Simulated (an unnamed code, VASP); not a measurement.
## BN in two plane-wave programs

Wanted: the spread between two codes on one cell, functional and k mesh.

Main program and level: unnamed code; plane waves, with VASP 6.6.1 beside it; dielectric response at PBE, single point at r2SCAN and single point at LDA.

The database entry behind the starting cell has ideal inner coordinates that were not refined, so it need not match the best structure at ambient conditions.

### Step 1. Starting point

The structure is hexagonal, space group P6_3mc (No. 186). The conventional cell has a = 2.536 Å, b = 2.536 Å, c = 4.199 Å, α = 90.00°, β = 90.00°, γ = 120.00°. N has 4 B at 1.56 to 1.57 Å nearest. Nearest to B lie 4 N at 1.56 to 1.57 Å. Farther neighbours and most contacts between anions are not listed.

Structure file:

```cif
data_structure
_symmetry_space_group_name_H-M 'P6_3mc'
_symmetry_Int_Tables_number 186
_cell_length_a 2.5360
_cell_length_b 2.5360
_cell_length_c 4.1990
_cell_angle_alpha 90.000
_cell_angle_beta 90.000
_cell_angle_gamma 120.000
_cell_volume 23.39
loop_
_atom_site_label
_atom_site_type_symbol
_atom_site_symmetry_multiplicity
_atom_site_Wyckoff_symbol
_atom_site_fract_x
_atom_site_fract_y
_atom_site_fract_z
_atom_site_occupancy
N1 N 2 b 0.33333 0.66667 0.87500 1
B1 B 2 b 0.33333 0.66667 0.50000 1
```

### Step 2. VASP: dielectric response, PBE

The response to a field tests empty states and converges slowly with the mesh.

Lines of VASP's logs that name or quote its potential files are left out.

Contents of INCAR:

```
SYSTEM = BN
PREC = Accurate
ENCUT = 520
EDIFF = 1E-08
NELM = 100
ISMEAR = 0
SIGMA = 0.01
LREAL = .FALSE.
ALGO = Normal
GGA = PE
NBANDS = 14
LWAVE = .FALSE.
LCHARG = .FALSE.
KPAR = 4
LEPSILON = .TRUE.
```

Contents of POSCAR:

```
BN
1.0
    2.5360000000      0.0000000000      0.0000000000
   -1.2680000000      2.1962404240      0.0000000000
    0.0000000000      0.0000000000      4.1990000000
N B
2 2
Direct
    0.3333333333      0.6666666667      0.8750000000
    0.6666666667      0.3333333333      0.3750000000
    0.3333333333      0.6666666667      0.5000000000
    0.6666666667      0.3333333333      0.0000000000
```

Contents of KPOINTS:

```
Automatic mesh
0
Gamma
14 14 8
0 0 0
```

Potentials, in the order of the species: N and B (PBE family, release 64).

Run with:

```
> mpirun -np 4 vasp_std
```

Numbers of over 12 decimals in the logs are rounded to 6 here.

The log of the run:

```text
[banner, memory and clock lines left out]
running    4 mpi-ranks, on    1 nodes
 distrk:  each k-point on    1 cores,    4 groups
 distr:  one band on    1 cores,    1 groups

 POSCAR found type information on POSCAR N B
 POSCAR found :  2 types and       4 ions
 LDA part: xc-table for (Slater+PW92), standard interpolation
 POSCAR, INCAR and KPOINTS ok, starting setup
 FFT: planning ... GRIDC
 FFT: planning ... GRID_SOFT
 FFT: planning ... GRID
 WAVECAR not read
 entering main loop
       N       E                     dE             d eps       ncg     rms          rms(c)
DAV:   1     0.426765684608E+02    0.42677E+02   -0.85639E+03  3368   0.111E+03
DAV:   2    -0.342829741514E+02   -0.76960E+02   -0.72158E+02  4662   0.249E+02
DAV:   3    -0.367861642353E+02   -0.25032E+01   -0.24946E+01  4710   0.424E+01
DAV:   4    -0.367963159579E+02   -0.10152E-01   -0.10151E-01  3540   0.295E+00
DAV:   5    -0.367963935460E+02   -0.77588E-04   -0.77586E-04  4508   0.227E-01    0.958E+00
DAV:   6    -0.349958020023E+02    0.18006E+01   -0.35760E+00  4284   0.156E+01    0.459E+00
DAV:   8    -0.348197722495E+02    0.29228E-01   -0.63955E-02  3702   0.219E+00    0.244E-01
DAV:   9    -0.348187183931E+02    0.10539E-02   -0.22935E-03  4494   0.509E-01    0.131E-01
DAV:  10    -0.348189722460E+02   -0.25385E-03   -0.41383E-04  3852   0.179E-01    0.263E-02
DAV:  11    -0.348189779387E+02   -0.56928E-05   -0.52523E-05  4374   0.634E-02    0.142E-02
DAV:  12    -0.348189790122E+02   -0.10735E-05   -0.73474E-06  4278   0.264E-02    0.204E-03
DAV:  13    -0.348189791336E+02   -0.12145E-06   -0.21499E-07  4080   0.498E-03    0.882E-04
DAV:  14    -0.348189791404E+02   -0.67650E-08   -0.14143E-08  3460   0.126E-03
   1 F= -.34818979E+02 E0= -.34818979E+02  d E =-.738586E-30
 Linear response reoptimize wavefunctions to high precision
DAV:   1    -0.348189791508E+02   -0.10376E-07   -0.67349E-09  4026   0.633E-04
DAV:   2    -0.348189791508E+02    0.40927E-11   -0.57528E-11  2112   0.806E-05
 Linear response G [H, r] |phi>, progress :
  Direction:   1
       N       E                     dE             d eps       ncg     rms
RMM:   1    -0.635856241180E+02   -0.63586E+02    0.74138E+01  8006   0.772E+01
RMM:   2    -0.545462641313E+02    0.90394E+01   -0.67080E+00  5719   0.180E+01
RMM:   3    -0.543785822911E+02    0.16768E+00   -0.58475E-01  6404   0.141E+00
RMM:   4    -0.543331712507E+02    0.45411E-01   -0.84109E-02  6765   0.188E-01
RMM:   5    -0.543261975365E+02    0.69737E-02   -0.13664E-02  6764   0.262E-02
RMM:   6    -0.543250458726E+02    0.11517E-02   -0.21203E-03  6864   0.444E-03
RMM:   7    -0.543248713032E+02    0.17457E-03   -0.37369E-04  6491   0.980E-04
RMM:   8    -0.543248421665E+02    0.29137E-04   -0.81098E-05  5152   0.389E-04
RMM:   9    -0.543248410613E+02    0.11052E-05   -0.75327E-05  4588   0.311E-04
RMM:  10    -0.543248400449E+02    0.10165E-05   -0.94050E-05  4418   0.299E-04
RMM:  11    -0.543248440661E+02   -0.40212E-05   -0.68728E-05  4355   0.300E-04
RMM:  12    -0.543248430127E+02    0.10534E-05   -0.49446E-05  4308   0.307E-04
 Linear response G [H, r] |phi>, progress :
  Direction:   2
       N       E                     dE             d eps       ncg     rms
RMM:   1    -0.706912310390E+02   -0.70691E+02   -0.30248E+01  7556   0.738E+01
RMM:   2    -0.640528884587E+02    0.66383E+01   -0.33938E+00  5628   0.154E+01
RMM:   3    -0.640128637582E+02    0.40025E-01    0.66962E-02  6376   0.113E+00
RMM:   4    -0.640205463531E+02   -0.76826E-02    0.16801E-02  6732   0.148E-01
RMM:   5    -0.640220137308E+02   -0.14674E-02    0.25285E-03  6672   0.192E-02
RMM:   6    -0.640222240064E+02   -0.21028E-03    0.43753E-04  6778   0.308E-03
RMM:   7    -0.640222476359E+02   -0.23629E-04    0.20118E-04  6166   0.671E-04
RMM:   8    -0.640222497991E+02   -0.21632E-05    0.17751E-04  4856   0.302E-04
RMM:   9    -0.640222490378E+02    0.76133E-06    0.17253E-04  4377   0.262E-04
RMM:  10    -0.640222509834E+02   -0.19456E-05    0.86475E-05  4295   0.258E-04
RMM:  11    -0.640222508829E+02    0.10051E-06    0.16735E-04  4214   0.258E-04
RMM:  12    -0.640222498345E+02    0.10484E-05    0.14090E-04  4043   0.263E-04
 Linear response G [H, r] |phi>, progress :
  Direction:   3
       N       E                     dE             d eps       ncg     rms
RMM:   1    -0.703307521249E+02   -0.70331E+02    0.57451E+00  7827   0.754E+01
RMM:   2    -0.590365267925E+02    0.11294E+02   -0.36704E+00  5625   0.166E+01
RMM:   3    -0.590693668699E+02   -0.32840E-01   -0.26586E-02  6129   0.127E+00
RMM:   4    -0.590706386220E+02   -0.12718E-02   -0.38516E-04  6550   0.162E-01
RMM:   5    -0.590706563912E+02   -0.17769E-04   -0.14653E-05  6482   0.217E-02
RMM:   6    -0.590706570488E+02   -0.65754E-06   -0.16166E-06  6506   0.345E-03
RMM:   7    -0.590706568960E+02    0.15277E-06    0.28850E-07  5985   0.742E-04
RMM:   8    -0.590706568923E+02    0.37336E-08    0.22940E-07  4710   0.277E-04
RMM:   9    -0.590706568894E+02    0.29144E-08    0.73745E-07  4242   0.220E-04
RMM:  10    -0.590706568875E+02    0.18666E-08    0.17883E-06  4122   0.211E-04
RMM:  11    -0.590706568881E+02   -0.58982E-09    0.42879E-06  4010   0.211E-04
RMM:  12    -0.590706568866E+02    0.14374E-08   -0.34623E-07  3857   0.213E-04
 Linear response to external field (no local field effect), progress :
  Direction:   1
       N       E                     dE             d eps       ncg     rms          rms(c)
RMM:   1    -0.198250637893E+00   -0.19825E+00   -0.57022E-01  6930   0.265E+00
RMM:   2    -0.199753040801E+00   -0.15024E-02   -0.14176E-03  5584   0.289E-01
RMM:   3    -0.199765312465E+00   -0.12272E-04   -0.11547E-05  6023   0.208E-02
RMM:   4    -0.199765506023E+00   -0.19356E-06   -0.18682E-07  6164   0.246E-03
RMM:   5    -0.199765509119E+00   -0.30962E-08   -0.31373E-09  5524   0.325E-04
 change of polarisation eV/A/(eV/A) component  1 :     0.400    -0.162    -0.047
 dielectric tensor                  component  1 :     4.091    -1.253    -0.364
 Linear response to external field (no local field effect), progress :
  Direction:   2
       N       E                     dE             d eps       ncg     rms          rms(c)
RMM:   1    -0.269691913358E+00   -0.26969E+00   -0.81516E-01  6818   0.286E+00
RMM:   2    -0.271081999800E+00   -0.13901E-02   -0.17609E-03  5580   0.301E-01
RMM:   3    -0.271095424745E+00   -0.13425E-04   -0.13118E-05  6007   0.212E-02
RMM:   4    -0.271095645978E+00   -0.22123E-06   -0.21550E-07  6137   0.244E-03
RMM:   5    -0.271095649358E+00   -0.33803E-08   -0.49280E-09  5363   0.329E-04
 change of polarisation eV/A/(eV/A) component  2 :    -0.162     0.542    -0.026
 dielectric tensor                  component  2 :    -1.253     5.195    -0.200
 Linear response to external field (no local field effect), progress :
  Direction:   3
       N       E                     dE             d eps       ncg     rms          rms(c)
RMM:   1    -0.244776059466E+00   -0.24478E+00   -0.76706E-01  6719   0.268E+00
RMM:   2    -0.246306759465E+00   -0.15307E-02   -0.16711E-03  5608   0.282E-01
RMM:   3    -0.246319674147E+00   -0.12915E-04   -0.99432E-06  5782   0.190E-02
RMM:   4    -0.246319826347E+00   -0.15220E-06   -0.16792E-07  5996   0.209E-03
RMM:   5    -0.246319829884E+00   -0.35373E-08   -0.39577E-09  5031   0.263E-04
 change of polarisation eV/A/(eV/A) component  3 :    -0.047    -0.026     0.493
 dielectric tensor                  component  3 :    -0.364    -0.199     4.812
 Linear response to external field, progress :
  Direction:   1
       N       E                     dE             d eps       ncg     rms          rms(c)
RMM:   1    -0.234003109758E+00   -0.23400E+00   -0.69301E-01 24610   0.274E+00
RMM:   2    -0.235417759686E+00   -0.14146E-02   -0.15696E-03 20122   0.292E-01    0.817E-01
RMM:   3    -0.233058405497E+00    0.23594E-02   -0.24622E-03 21233   0.359E-01    0.487E-01
RMM:   4    -0.244679924015E+00   -0.11622E-01   -0.35819E-03 21481   0.445E-01    0.609E-02
RMM:   5    -0.246185672367E+00   -0.15057E-02   -0.74632E-05 21859   0.691E-02    0.629E-03
RMM:   6    -0.246258104270E+00   -0.72432E-04   -0.83421E-07 22928   0.752E-03    0.311E-03
RMM:   7    -0.246317668139E+00   -0.59564E-04   -0.25495E-07 22274   0.491E-03    0.306E-04
RMM:   8    -0.246321246687E+00   -0.35785E-05    0.38831E-10 23060   0.371E-04    0.134E-04
RMM:   9    -0.246320816018E+00    0.43067E-06   -0.25928E-08 19596   0.277E-04    0.171E-05
RMM:  10    -0.246320893429E+00   -0.77412E-07   -0.20516E-08 13367   0.414E-05    0.476E-06
 change of polarisation eV/A/(eV/A) component  1 :     0.457    -0.016     0.000
 dielectric tensor                  component  1 :     4.533    -0.125     0.000
 Linear response to external field, progress :
  Direction:   2
       N       E                     dE             d eps       ncg     rms          rms(c)
RMM:   1    -0.234053322399E+00   -0.23405E+00   -0.69351E-01 24560   0.271E+00
RMM:   2    -0.235418096325E+00   -0.13648E-02   -0.15541E-03 20063   0.288E-01    0.817E-01
RMM:   3    -0.233058957105E+00    0.23591E-02   -0.24555E-03 21170   0.359E-01    0.487E-01
RMM:   4    -0.244679318586E+00   -0.11620E-01   -0.35800E-03 21481   0.445E-01    0.609E-02
RMM:   5    -0.246184267747E+00   -0.15049E-02   -0.74442E-05 21762   0.691E-02    0.627E-03
RMM:   6    -0.246258200295E+00   -0.73933E-04   -0.83430E-07 22837   0.754E-03    0.312E-03
RMM:   7    -0.246317130784E+00   -0.58930E-04   -0.24703E-07 22197   0.485E-03    0.276E-04
RMM:   8    -0.246320819929E+00   -0.36891E-05    0.13597E-08 22869   0.326E-04    0.105E-04
RMM:   9    -0.246320555111E+00    0.26482E-06    0.92015E-08 19594   0.272E-04    0.526E-05
RMM:  10    -0.246320887300E+00   -0.33219E-06    0.33162E-09 13870   0.500E-05    0.744E-06
 change of polarisation eV/A/(eV/A) component  2 :    -0.045     0.457    -0.000
 dielectric tensor                  component  2 :    -0.348     4.533    -0.000
 Linear response to external field, progress :
  Direction:   3
       N       E                     dE             d eps       ncg     rms          rms(c)
RMM:   1    -0.244776059466E+00   -0.24478E+00   -0.76706E-01  6719   0.268E+00
RMM:   2    -0.246306759981E+00   -0.15307E-02   -0.16711E-03  5610   0.282E-01    0.845E-01
RMM:   3    -0.244257880443E+00    0.20489E-02   -0.22890E-03  5726   0.349E-01    0.505E-01
RMM:   4    -0.256688455504E+00   -0.12431E-01   -0.34562E-03  5832   0.440E-01    0.581E-02
RMM:   5    -0.258083684209E+00   -0.13952E-02   -0.71134E-05  5866   0.673E-02    0.628E-03
RMM:   6    -0.258154138949E+00   -0.70455E-04   -0.83469E-07  6168   0.740E-03    0.310E-03
RMM:   7    -0.258207352190E+00   -0.53213E-04   -0.22342E-07  6017   0.433E-03    0.194E-04
RMM:   8    -0.258213679417E+00   -0.63272E-05   -0.55832E-09  6230   0.354E-04    0.989E-05
RMM:   9    -0.258213798328E+00   -0.11891E-06   -0.11371E-09  5218   0.229E-04    0.313E-05
RMM:  10    -0.258213910859E+00   -0.11253E-06   -0.21149E-10  3472   0.402E-05    0.406E-06
 change of polarisation eV/A/(eV/A) component  3 :    -0.047    -0.026     0.479
 dielectric tensor                  component  3 :    -0.364    -0.200     4.705
 Born effective charges drift removed
```

Parts of OUTCAR (step 2):

```text
ion  position               nearest neighbor table
   1  0.333  0.667  0.875-   4 1.56   4 1.56   4 1.56   3 1.57
   2  0.667  0.333  0.375-   3 1.56   3 1.56   3 1.56   4 1.57
   3  0.333  0.667  0.500-   2 1.56   2 1.56   2 1.56   1 1.57
   4  0.667  0.333  0.000-   1 1.56   1 1.56   1 1.56   2 1.57

  LATTYP: Found a hexagonal cell.
 ALAT       =     2.5360000000
 C/A-ratio  =     1.6557570978

 Subroutine GETGRP returns: Found 12 space group operations
 (whereof  6 operations were pure point group operations)

The static configuration has the point symmetry C_3v.
 The point group associated with its full space group is C_6v.

 Found    120 irreducible k-points:

   k-points           NKPTS =    120   k-points in BZ     NKDIM =    120   number of bands    NBANDS=     14

   dimension x,y,z NGX =    20 NGY =   20 NGZ =   32
   dimension x,y,z NGXF=    40 NGYF=   40 NGZF=   64

   ENCUT  =  520.0 eV  38.22 Ry    6.18 a.u.   4.72  4.72  7.81*2*pi/ulx,y,z

   NELECT =      16.0000    total number of electrons

 k-points in reciprocal lattice and weights: Automatic mesh
   0.00000000  0.00000000  0.00000000       0.001
   0.07142857  0.00000000  0.00000000       0.004
   0.14285714  0.00000000  0.00000000       0.004
   0.21428571  0.00000000  0.00000000       0.004
   0.28571429  0.00000000  0.00000000       0.004
   0.35714286  0.00000000  0.00000000       0.004
   0.42857143  0.00000000  0.00000000       0.004
   0.50000000  0.00000000  0.00000000       0.002
   0.07142857  0.07142857  0.00000000       0.004
[...]
0.28571429  0.28571429  0.50000000       0.004
   0.35714286  0.28571429  0.50000000       0.004

 average (electrostatic) potential at core
       1 -60.2689       2 -60.2689       3 -24.3387       4 -24.3387

  Total        1.2695787      1.2695787      1.0848535      0.0000000      0.0000000      0.0000000
  in kB       86.9751544     86.9751544     74.3201675      0.0000000      0.0000000      0.0000000
  external PRESSURE =      82.7568254 kB  Pullay stress =       0.0000000 kB

  energy-cutoff  :      520.00
  volume of cell :       23.39
      direct lattice vectors                 reciprocal lattice vectors
     2.536000000  0.000000000  0.000000000     0.394321767  0.227661778  0.000000000
    -1.268000000  2.196240424  0.000000000     0.000000000  0.455323556  0.000000000
     0.000000000  0.000000000  4.199000000     0.000000000  0.000000000  0.238151941

 POSITION                                       TOTAL-FORCE (eV/Angst)
 -----------------------------------------------------------------------------------
     -0.00000      1.46416      3.67413         0.000000      0.000000     -0.059030
      1.26800      0.73208      1.57462         0.000000     -0.000000     -0.059030
     -0.00000      1.46416      2.09950        -0.000000      0.000000      0.059030
      1.26800      0.73208      0.00000        -0.000000     -0.000000      0.059030
 -----------------------------------------------------------------------------------
    total drift:                               -0.000000      0.000000     -0.000030

 MACROSCOPIC STATIC DIELECTRIC TENSOR (including local field effects in DFT)
 ------------------------------------------------------
           4.532914    -0.000000    -0.000000
           0.000000     4.532914     0.000000
           0.000000     0.000000     4.704956
 ------------------------------------------------------

 PIEZOELECTRIC TENSOR (including local field effects)  for field in x, y, z        (C/m^2)
          XX          YY          ZZ          XY          YZ          ZX
  --------------------------------------------------------------------------------
  x     0.00000    -0.00000     0.00000     0.00000     0.00000     0.61203
  y    -0.00000    -0.00000     0.00000     0.00000     0.61203     0.00000
  z     0.51154     0.51154    -1.06360     0.00000    -0.00000     0.00000

 BORN EFFECTIVE CHARGES (including local field effects) (in |e|, cummulative output)
 ---------------------------------------------------------------------------------
 ion    1
    1    -1.83219     0.00000     0.00000
    2    -0.00000    -1.83219     0.00000
    3     0.00000    -0.00000    -1.93324
 ion    2
    1    -1.83219     0.00000     0.00000
    2     0.00000    -1.83219     0.00000
    3     0.00000     0.00000    -1.93324
 ion    3
    1     1.83219    -0.00000     0.00000
    2     0.00000     1.83219     0.00000
    3     0.00000    -0.00000     1.93324
 ion    4
    1     1.83219     0.00000    -0.00000
    2     0.00000     1.83219     0.00000
    3     0.00000     0.00000     1.93324
```

Energies printed during the response cycles are not total energies of the cell.

(Continued in part 2 of 2.)

[Lines on the potential files, build, host, timing and source positions are cut from VASP's logs without a mark.]

[Logs are printed without paths, hosts, clocks, repeated set-up lines and the standing remarks that a program may print on its own settings, such as how far it seeks lower states.]

[Hosts, paths, dates, database ids (printed as entryN), source tags and the programs' standing remarks are cut or masked in the printed files.]
